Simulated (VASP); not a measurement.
Here is a VASP 6.6.1 calculation.

The input INCAR:

```
ALGO = Fast
DIPOL = 0.5 0.5 0.500
EDIFF = 1E-7
ENCUT = 520
GGA = PE
IDIPOL = 3
ISIF = 2
ISMEAR = 0
IVDW = 12
LASPH = True
LCHARG = False
LDIPOL = True
LMAXMIX = 4
LREAL = False
LVACPOTAV = True
LVHAR = True
LWAVE = False
NBANDS = 20
NELM = 80
PREC = Accurate
SIGMA = 0.03
```

Contents of KPOINTS:

```
k-points
0
Gamma
  12 12 1
```

POSCAR

```
MoSe2                                   
1.0
    3.2833625318      0.0000000000      0.0000000000
   -1.6416812659      2.8434753648      0.0000000000
    0.0000000000      0.0000000000     21.2250000000
  Se              Mo            
     2     1
Direct
     0.3333333300000021    0.6666666699999979    0.4210026907504664
     0.3333333300000021    0.6666666699999979    0.5789973092495336
     0.6666666699999979    0.3333333300000021    0.5000000000000000
```

Contents of KPOINTS_OPT:

```
explicit points
67
Reciprocal
 0.0000000000  0.0000000000  0.0000000000 1
 0.0357142900  0.0000000000  0.0000000000 1
 0.0714285700  0.0000000000  0.0000000000 1
 0.1071428600  0.0000000000  0.0000000000 1
 0.1428571400  0.0000000000  0.0000000000 1
 0.1785714300  0.0000000000  0.0000000000 1
 0.2142857100  0.0000000000  0.0000000000 1
 0.2500000000  0.0000000000  0.0000000000 1
 0.2857142900  0.0000000000  0.0000000000 1
 0.3214285700  0.0000000000  0.0000000000 1
 0.3571428600  0.0000000000  0.0000000000 1
 0.3928571400  0.0000000000  0.0000000000 1
 0.4285714300  0.0000000000  0.0000000000 1
 0.4642857100  0.0000000000  0.0000000000 1
 0.5000000000  0.0000000000  0.0000000000 1
 0.4791666700  0.0416666700  0.0000000000 1
 0.4583333300  0.0833333300  0.0000000000 1
 0.4375000000  0.1250000000  0.0000000000 1
 0.4166666700  0.1666666700  0.0000000000 1
 0.3958333300  0.2083333300  0.0000000000 1
 0.3750000000  0.2500000000  0.0000000000 1
 0.3541666700  0.2916666700  0.0000000000 1
 0.3333333300  0.3333333300  0.0000000000 1
 0.3137254900  0.3137254900  0.0000000000 1
 0.2941176500  0.2941176500  0.0000000000 1
 0.2745098000  0.2745098000  0.0000000000 1
 0.2549019600  0.2549019600  0.0000000000 1
 0.2352941200  0.2352941200  0.0000000000 1
 0.2156862700  0.2156862700  0.0000000000 1
 0.1960784300  0.1960784300  0.0000000000 1
 0.1764705900  0.1764705900  0.0000000000 1
 0.1568627500  0.1568627500  0.0000000000 1
 0.1372549000  0.1372549000  0.0000000000 1
 0.1176470600  0.1176470600  0.0000000000 1
 0.0980392200  0.0980392200  0.0000000000 1
 0.0784313700  0.0784313700  0.0000000000 1
 0.0588235300  0.0588235300  0.0000000000 1
 0.0392156900  0.0392156900  0.0000000000 1
 0.0196078400  0.0196078400  0.0000000000 1
 0.0000000000  0.0000000000  0.0000000000 1
 0.0000000000  0.0000000000  0.0000000000 1
 0.0062796200 -0.0031398100  0.0000000000 1
-0.0062796200  0.0031398100  0.0000000000 1
 0.0183155500 -0.0091577800  0.0000000000 1
-0.0183155500  0.0091577800  0.0000000000 1
-0.0000000000  0.0054383100  0.0000000000 1
 0.0000000000 -0.0054383100  0.0000000000 1
-0.0000000000  0.0158617300  0.0000000000 1
 0.0000000000 -0.0158617300  0.0000000000 1
 0.5000000000  0.0000000000  0.0000000000 1
 0.5062796200 -0.0031398100  0.0000000000 1
 0.4937203800  0.0031398100  0.0000000000 1
 0.5183155500 -0.0091577800  0.0000000000 1
 0.4816844500  0.0091577800  0.0000000000 1
 0.5000000000  0.0054383100  0.0000000000 1
 0.5000000000 -0.0054383100  0.0000000000 1
 0.5000000000  0.0158617300  0.0000000000 1
 0.5000000000 -0.0158617300  0.0000000000 1
 0.3333333300  0.3333333300  0.0000000000 1
 0.3396129500  0.3301935200  0.0000000000 1
 0.3270537100  0.3364731400  0.0000000000 1
 0.3516488800  0.3241755500  0.0000000000 1
 0.3150177800  0.3424911100  0.0000000000 1
 0.3333333300  0.3387716400  0.0000000000 1
 0.3333333300  0.3278950200  0.0000000000 1
 0.3333333300  0.3491950600  0.0000000000 1
 0.3333333300  0.3174716000  0.0000000000 1
```

Potentials or basis: VASP PAW PBE potentials, release 64 (Se, Mo_sv).

Launch:

```bash
$ cat potpaw_PBE.64/Se/POTCAR potpaw_PBE.64/Mo_sv/POTCAR > POTCAR
$ mpirun -np 1 vasp_std > vasp.out
```

(1) What does it give for the ionisation potential of the upper face?

(2) What does it give for the band gap along the path?

(3) Estimate the band gap on the k mesh.

## Answers

(1) 5.28 eV.

(2) 1.55 eV, direct.

(3) 1.55 eV, direct.

Cost: the PBE+D3(BJ) band structure behind this (3 atoms in its input) took 3.1 min (wall time) on one MPI rank of Intel Xeon Platinum 8259CL (Skylake/Cascade Lake). The host was shared with other jobs.
